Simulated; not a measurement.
Ionic part of the dielectric constant of ZnSe at 4 GPa, mode by mode

Method: DFT PBEsol, scalar-relativistic, plane waves, PAW. Plane waves to 420 eV; Γ-centred k mesh 8×8×8; fixed occupations. No spin polarisation. Phonons by linear response, acoustic sum rule imposed.

The structure is cubic, space group F-43m (No. 216). Conventional cell: a = 5.533 Å, b = 5.533 Å, c = 5.533 Å, α = 90.00°, β = 90.00°, γ = 90.00°. Zn (site symmetry -43m) has 4 Se at 2.40 Å as nearest neighbours. Se (site symmetry -43m) is surrounded by 4 Zn at 2.40 Å.

The run warned that the force constants aren't converged on this k mesh, so the frequencies and all that is formed from them are rough.

The primitive cell has V = 42.34 Å³ and ε∞,zz = 7.311. Each polar mode adds Δε = (4.92064×10⁷/V)·S/ν² along z, with S its oscillator strength in e²/amu, ν in cm⁻¹ and V in Å³.

Question: From these modes, find each Δε and ε0,zz.
| ν (cm⁻¹) | S_zz (e²/amu) |
| --- | --- |
| 228.8 | 0.1045 |

Answer:
```
ν (cm⁻¹)    Δε
   228.8  2.32
```

The sum is 2.320, so ε0,zz = 9.63; the run's tensor has 9.63.

Question: Where do the longitudinal modes lie for a wave vector along z?

Answer: At 263 cm⁻¹. The Lyddane–Sachs–Teller product Π(ν_LO/ν_TO)² = 1.32 matches ε0/ε∞ = 1.32.

Cost: 1 run of about 2.5 core-minutes, on Intel Xeon Processor @ 2.50GHz (Skylake/Cascade Lake) (shared hosts).